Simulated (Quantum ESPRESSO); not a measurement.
# BaH2 (P6_3/mmc) in Quantum ESPRESSO: notebook, part 2 of 2

Quantum ESPRESSO 7.5. Earlier steps stand in the parts before.

**3. Phonons, LDA**

The input, pw.in:

```
&CONTROL
  calculation = 'scf'
  prefix = 'pwscf'
  outdir = './tmp'
  pseudo_dir = './pseudo'
  tprnfor = .true.
  tstress = .true.
  disk_io = 'low'
/
&SYSTEM
  ibrav = 0
  celldm(1) = 8
  nat = 6
  ntyp = 2
  ecutwfc = 74
  nbnd = 19
  occupations = 'smearing'
  smearing = 'fd'
  degauss = 0.00367493
/
&ELECTRONS
  conv_thr = 1.2d-09
  electron_maxstep = 120
  mixing_beta = 0.5
/
ATOMIC_SPECIES
Ba   137.3270 Ba.upf
H      1.0080 H.upf
CELL_PARAMETERS alat
  1.0540006637582   0.0000000000000   0.0000000000000
 -0.5270003318909   0.9127913504405   0.0000000000000
  0.0000000000000   0.0000000000000   1.4303555749470
ATOMIC_POSITIONS crystal
Ba     0.3333333333    0.6666666667    0.2500000000
Ba     0.6666666667    0.3333333333    0.7500000000
H      0.0000000000    0.0000000000    0.0000000000
H      0.0000000000    0.0000000000    0.5000000000
H      0.6666666667    0.3333333333    0.2500000000
H      0.3333333333    0.6666666667    0.7500000000
K_POINTS automatic
6 6 4 0 0 1
```

The input, relax.in:

```
&CONTROL
  calculation = 'vc-relax'
  prefix = 'pwscf'
  outdir = './tmp'
  pseudo_dir = './pseudo'
  tprnfor = .true.
  tstress = .true.
  disk_io = 'low'
  nstep = 40
  forc_conv_thr = 0.0001
  etot_conv_thr = 1d-06
/
&SYSTEM
  ibrav = 0
  celldm(1) = 8
  nat = 6
  ntyp = 2
  ecutwfc = 74
  nbnd = 19
  occupations = 'smearing'
  smearing = 'fd'
  degauss = 0.00367493
/
&ELECTRONS
  conv_thr = 1.2d-09
  electron_maxstep = 120
  mixing_beta = 0.5
/
&IONS
  ion_dynamics = 'bfgs'
/
&CELL
  cell_dynamics = 'bfgs'
  press = 0
  press_conv_thr = 0.2
/
ATOMIC_SPECIES
Ba   137.3270 Ba.upf
H      1.0080 H.upf
CELL_PARAMETERS alat
  1.0540006637582   0.0000000000000   0.0000000000000
 -0.5270003318909   0.9127913504405   0.0000000000000
  0.0000000000000   0.0000000000000   1.4303555749470
ATOMIC_POSITIONS crystal
Ba     0.3333333333    0.6666666667    0.2500000000
Ba     0.6666666667    0.3333333333    0.7500000000
H      0.0000000000    0.0000000000    0.0000000000
H      0.0000000000    0.0000000000    0.5000000000
H      0.6666666667    0.3333333333    0.2500000000
H      0.3333333333    0.6666666667    0.7500000000
K_POINTS automatic
6 6 4 0 0 1
```

The input, gamma.in:

```
&CONTROL
  calculation = 'bands'
  prefix = 'pwscf'
  outdir = './tmp'
  pseudo_dir = './pseudo'
  disk_io = 'low'
  verbosity = 'high'
/
&SYSTEM
  ibrav = 0
  celldm(1) = 8
  nat = 6
  ntyp = 2
  ecutwfc = 74
  nbnd = 19
  occupations = 'smearing'
  smearing = 'fd'
  degauss = 0.00367493
/
&ELECTRONS
  conv_thr = 1d-08
  electron_maxstep = 120
  mixing_beta = 0.5
  diago_full_acc = .true.
  startingwfc = 'random'
/
ATOMIC_SPECIES
Ba   137.3270 Ba.upf
H      1.0080 H.upf
CELL_PARAMETERS alat
  1.0297685578474   0.0000000000068   0.0000000000000
 -0.5148842789296   0.8918057311109   0.0000000000000
  0.0000000000000   0.0000000000000   1.3507946356103
ATOMIC_POSITIONS crystal
Ba     0.3333333334    0.6666666668    0.2500000000
Ba     0.6666666668    0.3333333334    0.7500000000
H      0.0000000001    0.0000000001    0.0000000000
H      0.0000000001    0.0000000001    0.5000000000
H      0.6666666668    0.3333333334    0.2500000000
H      0.3333333334    0.6666666668    0.7500000000
K_POINTS crystal
1
0.0 0.0 0.0 1
```

The input, scf2.in:

```
&CONTROL
  calculation = 'scf'
  prefix = 'pwscf'
  outdir = './tmp'
  pseudo_dir = './pseudo'
  tprnfor = .true.
  tstress = .true.
  disk_io = 'low'
/
&SYSTEM
  ibrav = 0
  celldm(1) = 8
  nat = 6
  ntyp = 2
  ecutwfc = 74
  nbnd = 19
  occupations = 'fixed'
/
&ELECTRONS
  conv_thr = 1d-13
  electron_maxstep = 120
  mixing_beta = 0.5
  startingpot = 'file'
/
ATOMIC_SPECIES
Ba   137.3270 Ba.upf
H      1.0080 H.upf
CELL_PARAMETERS alat
  1.0297685578474   0.0000000000068   0.0000000000000
 -0.5148842789296   0.8918057311109   0.0000000000000
  0.0000000000000   0.0000000000000   1.3507946356103
ATOMIC_POSITIONS crystal
Ba     0.3333333334    0.6666666668    0.2500000000
Ba     0.6666666668    0.3333333334    0.7500000000
H      0.0000000001    0.0000000001    0.0000000000
H      0.0000000001    0.0000000001    0.5000000000
H      0.6666666668    0.3333333334    0.2500000000
H      0.3333333334    0.6666666668    0.7500000000
K_POINTS automatic
6 6 4 0 0 1
```

The input, ph.in:

```
phonons of BaH2
&INPUTPH
  prefix = 'pwscf'
  outdir = './tmp'
  tr2_ph = 1d-18
  fildyn = 'dyn'
  niter_ph = 90
  alpha_mix(1) = 0.7
  epsil = .true.
/
0.0000000000 0.0000000000 0.0000000000
```

The input, dynmat.in:

```
&INPUT
  fildyn = 'dyn'
  asr = 'crystal'
  lperm = .true.
  filout = 'dynmat.disp'
  fileig = 'dynmat.eig'
/
```

The input, dynmat_lo.in:

```
&INPUT
  fildyn = 'dyn'
  asr = 'crystal'
  filout = 'dynmat_lo.disp'
  fileig = 'dynmat_lo.eig'
  q(1) = 0
  q(2) = 0
  q(3) = 1
/
```

Potentials or basis: PseudoDojo 0.4.1 SR LDA stringent.

Command:

```sh
$ OMP_NUM_THREADS=1 pw.x -in pw.in > pw.out
$ OMP_NUM_THREADS=1 pw.x -in relax.in > relax.out
$ OMP_NUM_THREADS=1 pw.x -in gamma.in > gamma.out
$ OMP_NUM_THREADS=1 pw.x -in scf2.in > scf2.out
$ OMP_NUM_THREADS=1 ph.x -in ph.in > ph.out
$ OMP_NUM_THREADS=1 dynmat.x -in dynmat.in > dynmat.out
$ OMP_NUM_THREADS=1 dynmat.x -in dynmat_lo.in > dynmat_lo.out
```

pw.out:

```text
This program is part of the open-source Quantum ESPRESSO suite
     for quantum simulation of materials; please cite
[... 9 lines left out ...]
     --------------------
     sticks:   dense  smooth     PW     G-vecs:    dense   smooth      PW
     Sum        1453    1453    421                60471    60471    9153

     Using Slab Decomposition

     bravais-lattice index     =            0
     lattice parameter (alat)  =       8.0000  a.u.
     unit-cell volume          =     704.5736 (a.u.)^3
     number of atoms/cell      =            6
     number of atomic types    =            2
     number of electrons       =        24.00
     number of Kohn-Sham states=           19
     kinetic-energy cutoff     =      74.0000  Ry
     charge density cutoff     =     296.0000  Ry
     scf convergence threshold =      1.2E-09
[... 190 lines left out ...]
    11.2222  12.1758  12.4204

          k = 0.1581 0.2739 0.0874 (  7579 PWs)   bands (ev):
[... 31 lines left out ...]
   -20.9382 -20.9382  -6.6625  -6.6625  -6.3134  -6.1001  -5.8407  -5.8407
     4.2808   4.3628   4.4926   4.4926   7.7013   7.7013  10.0859  10.8953
    11.0702  11.0702  12.9917

     the Fermi energy is     6.8812 ev

!    total energy              =    -117.49953621 Ry
     estimated scf accuracy    <          2.0E-11 Ry
     smearing contrib. (-TS)   =      -0.00000000 Ry
     internal energy E=F+TS    =    -117.49953621 Ry

     The total energy is F=E-TS. E is the sum of the following terms:
     one-electron contribution =     -10.53588405 Ry
     hartree contribution      =      12.86701598 Ry
     xc contribution           =     -29.30214388 Ry
     ewald contribution        =     -90.52852426 Ry

     convergence has been achieved in   9 iterations

     Forces acting on atoms (cartesian axes, Ry/au):

     atom    1 type  1   force =     0.00000000    0.00000000    0.00000000
     atom    2 type  1   force =    -0.00000000   -0.00000000    0.00000000
     atom    3 type  2   force =    -0.00000000   -0.00000000   -0.00000000
     atom    4 type  2   force =     0.00000000    0.00000000    0.00000000
     atom    5 type  2   force =    -0.00000000   -0.00000000   -0.00000000
     atom    6 type  2   force =    -0.00000000    0.00000000    0.00000000

     Total force =     0.000000     Total SCF correction =     0.000000

     Computing stress (Cartesian axis) and pressure

          total   stress  (Ry/bohr**3)                   (kbar)     P=      -32.12
  -0.00021947  -0.00000000   0.00000000          -32.28       -0.00        0.00
  -0.00000000  -0.00021947  -0.00000000           -0.00      -32.28       -0.00
   0.00000000  -0.00000000  -0.00021617            0.00       -0.00      -31.80

=------------------------------------------------------------------------------=
   JOB DONE.
=------------------------------------------------------------------------------=
```

relax.out:

```text
This program is part of the open-source Quantum ESPRESSO suite
     for quantum simulation of materials; please cite
[... 9 lines left out ...]
     --------------------
     sticks:   dense  smooth     PW     G-vecs:    dense   smooth      PW
     Sum        1453    1453    421                60471    60471    9153
[... 765 lines left out ...]
  -0.00000048  -0.00000000  -0.00000000           -0.07       -0.00       -0.00
  -0.00000000  -0.00000048   0.00000000           -0.00       -0.07        0.00
   0.00000000  -0.00000000  -0.00000067            0.00       -0.00       -0.10

=------------------------------------------------------------------------------=
   JOB DONE.
=------------------------------------------------------------------------------=
```

gamma.out:

```text
This program is part of the open-source Quantum ESPRESSO suite
     for quantum simulation of materials; please cite
         "P. Giannozzi et al., J. Phys.:Condens. Matter 21 395502 (2009);
         "P. Giannozzi et al., J. Phys.:Condens. Matter 29 465901 (2017);
         "P. Giannozzi et al., J. Chem. Phys. 152 154105 (2020);
     in publications or presentations arising from this work. More details at
[... 350 lines left out ...]

   -19.9242 -19.6369  -5.9041  -4.8867  -4.8867  -4.5115  -4.5115  -4.3679
     2.5574   3.8331   6.8644   7.0413   9.7175   9.7175  10.7583  10.7583
    10.9575  10.9575  12.3060

=------------------------------------------------------------------------------=
   JOB DONE.
=------------------------------------------------------------------------------=
```

Wall time 37 min (1 thread of AMD EPYC (Zen 3), shared host); peak memory 0.13 GiB.

What came out:

- Free energy: -1598.7747 eV
- Relaxed volume: 15.69 Å³/atom
- Relaxed cell: a = 4.359 Å, b = 4.359 Å, c = 5.718 Å, α = 90.00°, β = 90.00°, γ = 120.00°
- Space group after relaxing (to 0.05 Å): P6_3/mmc (No. 194)
- Pressure after relaxing: 0.0 GPa
- Electronic dielectric tensor (diagonal): 6.15, 6.15, 5.22
- Born charges (mean of the diagonal): Ba +2.30; H -1.17, -1.14 e
- Highest phonon frequency at Γ, LO-TO splitting left out: 980 cm⁻¹
- Static dielectric tensor (diagonal): 16.79, 16.79, 22.43

Step by step:
| step | energy change (eV) | largest force (eV/Å) | pressure (GPa) | volume (Å³) |
| --- | --- | --- | --- | --- |
| 1 | 0.0000 | 0.0000 | -3.21 | 104.41 |
| 2 | -0.0315 | 0.0000 | -2.73 | 102.71 |
| 3 | -0.0670 | 0.0000 | -1.98 | 100.31 |
| 4 | -0.0966 | 0.0000 | -0.83 | 97.07 |
| 5 | -0.1047 | 0.0000 | 0.16 | 94.54 |
| 6 | -0.1062 | 0.0000 | 0.17 | 94.42 |
| 7 | -0.1079 | 0.0000 | 0.16 | 94.35 |
| 8 | -0.1100 | 0.0000 | 0.12 | 94.27 |
| 9 | -0.1120 | 0.0000 | 0.07 | 94.15 |
| 10 | -0.1125 | 0.0000 | 0.01 | 94.09 |
| 11 | -0.1125 | 0.0000 | 0.00 | 94.12 |

Final structure:
```xyz
6
Lattice="4.3594 0.0000 0.0000 -2.1797 3.7754 0.0000 0.0000 0.0000 5.7185" Properties=species:S:1:pos:R:3 pbc="T T T"
Ba    0.0000    2.5169    1.4296
Ba    2.1797    1.2585    4.2889
H     0.0000    0.0000    0.0000
H     0.0000    0.0000    2.8592
H     2.1797    1.2585    1.4296
H     0.0000    2.5169    4.2889
```

Phonon frequencies in cm⁻¹ (negative: imaginary):
```
              q point                                                      frequencies
(0.000, 0.000, 0.000)  1 2 2 82 82 111 329 448 496 496 513 513 596 753 978 978 980 980
```

Electronic dielectric tensor:
```
6.15 0.00 0.00
0.00 6.15 0.00
0.00 0.00 5.22
```

Born effective charge tensors (e):
atom 1, Ba
```
2.42 0.00 0.00
0.00 2.42 0.00
0.00 0.00 2.06
```
atom 2, Ba
```
2.42 0.00 0.00
0.00 2.42 0.00
0.00 0.00 2.06
```
atom 3, H
```
-1.32  0.00  0.00
 0.00 -1.32  0.00
 0.00  0.00 -0.86
```
atom 4, H
```
-1.32  0.00  0.00
 0.00 -1.32  0.00
 0.00  0.00 -0.86
```
atom 5, H
```
-1.12  0.00  0.00
 0.00 -1.12  0.00
 0.00  0.00 -1.18
```
atom 6, H
```
-1.12  0.00  0.00
 0.00 -1.12  0.00
 0.00  0.00 -1.18
```

Optical modes at Γ, degenerate ones joined, polar ones without the macroscopic field:
```tsv
cm⁻¹	components	symmetry	active in	IR intensity, summed ((D/Å)²/amu)
82	2	E2g	Raman	0.00
111	1	B1g	silent	0.00
329	1	A2u	IR	74.49
448	1	B1g	silent	0.00
496	2	E1u	IR	215.91
513	2	E2u	silent	0.00
596	1	A2u	IR	25.59
753	1	B2u	silent	0.00
978	2	E2g	Raman	0.00
980	2	E1u	IR	60.22
```

Zone-centre frequencies without and with the macroscopic field along z (cm⁻¹):
```tsv
	optical modes in rising order
without	82 82 111 329 448 496 496 513 513 596 753 978 978 980 980
with the field	82 82 111 448 496 496 509 513 513 753 800 978 978 980 980
```

Static dielectric tensor, electrons and zone-centre modes:
```
16.79  0.00  0.00
 0.00 16.79  0.00
 0.00  0.00 22.43
```

Spin-orbit coupling is left out, which matters for the levels of Ba.
